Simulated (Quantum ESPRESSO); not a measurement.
**CdS (Hawleyite) in Quantum ESPRESSO: the effect of target pressure**

CdS (Hawleyite):

```xyz
2
Lattice="0.0000 2.9165 2.9165 2.9165 0.0000 2.9165 2.9165 2.9165 0.0000" Properties=species:S:1:pos:R:3 pbc="T T T"
Cd    0.0000    0.0000    0.0000
S     4.3748    4.3748    4.3748
```

Alike in all runs:

```yaml
Program: Quantum ESPRESSO 7.5
Task: relaxation of cell and atoms
Functional: LDA
Potentials_or_basis: SSSP 1.3 efficiency PBE
Cutoff: 939 eV
Density_cutoff: 7510 eV
k_mesh: 8 × 8 × 8
Occupations: fermi-dirac, width 0.05 eV
Spin: no spin polarisation
```

Each run relaxes the cell or the atoms first.

```csv
target pressure,relaxed volume (Å³/atom),gap on the mesh (eV)
0 GPa,24.02,0.87
2 GPa,23.36,0.93
5 GPa,22.54,1.00
10 GPa,21.44,1.09
20 GPa,19.86,1.21
30 GPa,?,?
```

**Question.** What does the run with target pressure 30 GPa give?

**Answer.** Relaxed volume 18.73 Å³/atom; gap on the mesh 1.30 eV.

Worked out: In Murnaghan's law V^(-B') rises as a straight line in P. The other rows fit best with B' = 4.2, V0 = 24.02 Å³/atom and B0 = 69 GPa, which gives 18.74 Å³/atom at 30 GPa, against the run's 18.73. A parabola through the other rows of the gap on the mesh, of slope -0.00408 eV per GPa there, extrapolates to 1.22 eV, against the run's 1.30.

Caveats: the potentials were made for another functional, which shifts forces and pressure; the volume moved by over 15 % at a fixed basis, so the end points are rough (some runs).

Timing: 6 timed runs behind this (LDA cell relaxation; inputs of 2 atoms) took 3.2 to 3.9 min of wall time each (median 3.3 min), on one thread of Arm Neoverse V2. Launch command: `OMP_NUM_THREADS=1 pw.x -in pw.in > pw.out`. The hosts were shared, so the times are rough.
